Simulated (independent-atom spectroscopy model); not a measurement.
# Data sheet for LaNiO₃ from an independent-atom model

Density 7.249 g/cm³ (from a cell in the Crystallography Open Database); formula mass 246 g/mol; mass fractions La 56.6 %, Ni 23.9 %, O 19.5 %.

**Microprobe k-ratios.** Simulated microprobe data: single-scattering Monte Carlo (8000 tracks, Dirac elastic cross sections, Joy-Luo stopping), k-ratios against notional pure-element standards, absorption on the way out, no fluorescence or Coster-Kronig feeding. H to Be give no line. Absorption of lines under 1 keV comes from tables that are poor there, so their k-ratios are uncertain by tens of per cent; lines near an edge of the matrix are ill-defined too.

Beam 20 keV at normal incidence, take-off angle 52.5°.

| line | mass share (%) | k-ratio | k / mass fraction | escaping fraction | mean depth (nm) |
| --- | --- | --- | --- | --- | --- |
| La Lα | 56.6 | 0.504 | 0.89 | 0.93 | 340 |
| Ni Kα | 23.9 | 0.239 | 1.00 | 0.93 | 300 |
| O Kα | 19.5 | 0.131 | 0.67 | 0.32 | 420 |

**Electron backscattering and penetration.** Monte Carlo simulation with 6000 electron tracks, free-atom Dirac elastic cross sections and the Joy-Luo stopping power; no straggling, secondaries or channelling.

Beam tilt 70° from the normal.

| beam (keV) | backscatter coefficient | mean exit energy / beam energy | depth holding 99 % of tracks (nm) | median deposition depth (nm) | radius holding 90 % of exits (nm) |
| --- | --- | --- | --- | --- | --- |
| 7 | 0.59 | 0.80 | 200 | 46 | 130 |
| 10 | 0.59 | 0.81 | 360 | 86 | 220 |
| 25 | 0.61 | 0.82 | 1600 | 400 | 950 |

Two timed runs behind this (inputs of 10 atoms) took 1.1 s of wall time each, on one thread of Intel Xeon at 2.6 GHz (Ice Lake). The hosts were shared with other jobs.
